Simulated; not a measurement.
Point defect: Mg on a Ca site in CaS

Computed with DFT PBE, scalar-relativistic, plane waves, PAW. Run with 420 eV cutoff, 2×2×2 k-mesh, shifted by half a step, Gaussian smearing of 0.01 eV, collinear spin in charge +1, -1 alone.

Host crystal, relaxed:

```yaml
crystal:
  lattice:
    - [0.00000, 2.85590, 2.85590]
    - [2.85590, 0.00000, 2.85590]
    - [2.85590, 2.85590, 0.00000]
  atoms:
    - { symbol: Ca, position: [0.00000, 0.00000, 0.00000] }
    - { symbol: S, position: [0.50000, 0.50000, 0.50000] }
```

Supercell of 32 atoms, rows in host cell vectors: 1 1 1; 1 1 -3; -3 1 1. Atoms relax at the host's cell, keeping the symmetry that the supercell leaves at the site. The cell is small, so energies carry finite-size errors of tenths of an eV. The host's Kohn–Sham gap is 2.38 eV. Atoms are taken from and returned to the elements' standard states. Charged cells are corrected for image charges with the computed static dielectric tensor (mean 12.2) and aligned with the host's potential at far atoms (alignment terms reach 0.31 eV). No band-filling term is added, and the Fermi level counts from the host's valence band top.

Defect: Mg on a Ca site at (0.000, 0.000, 0.000) of the host cell.

Question: What is the formation energy of the neutral defect?

Answer: 1.78 eV.

Question: Does the neutral defect carry a moment, and how do its surroundings relax?

Answer: The neutral run had no spin polarisation, so a moment wasn't tested. The nearest neighbours before are 6 S at 2.86 Å; after relaxation the atoms near the site are 6 S at 2.76 Å; the largest move is 0.09 Å.

Question: Charges +1, 0, -1 were computed. Which is stable where in the gap?

Answer: Among the charges computed the stable one is 0 at the valence band top and stays so across the gap. In charge +1, -1 the extra carrier would gain by moving to a band edge of the host, so it isn't bound in the gap. In charge +1, -1 the cell has partly filled bands: a level of the defect may be part filled, the carrier may sit in the host's bands, or levels may cross between the k points, so transitions that involve it are doubtful. Levels between neighbouring charges: (+1/0) -0.20 eV, (0/-1) 2.83 eV.

Timing: 7 of the runs behind this needed 1.7 to 46 s of wall time each (median 23 s), on 1 to 10 threads of AMD EPYC 9R45 (Zen 5) or Intel Xeon Platinum 8259CL (Skylake/Cascade Lake), where recorded. For example: PBE single point, 1.7 s on 4 threads; PBE relaxation (3 runs), 23 to 46 s each on 4 threads. Launch command of the longest: `dft run input.yaml --threads 4 --pin off --max-ram 6144MiB --backend cpu --events-out ev --progress --plain --runs-dir out`. The times give a sense of scale, and aren't a controlled comparison. Some machines were shared, and the program was a development build.
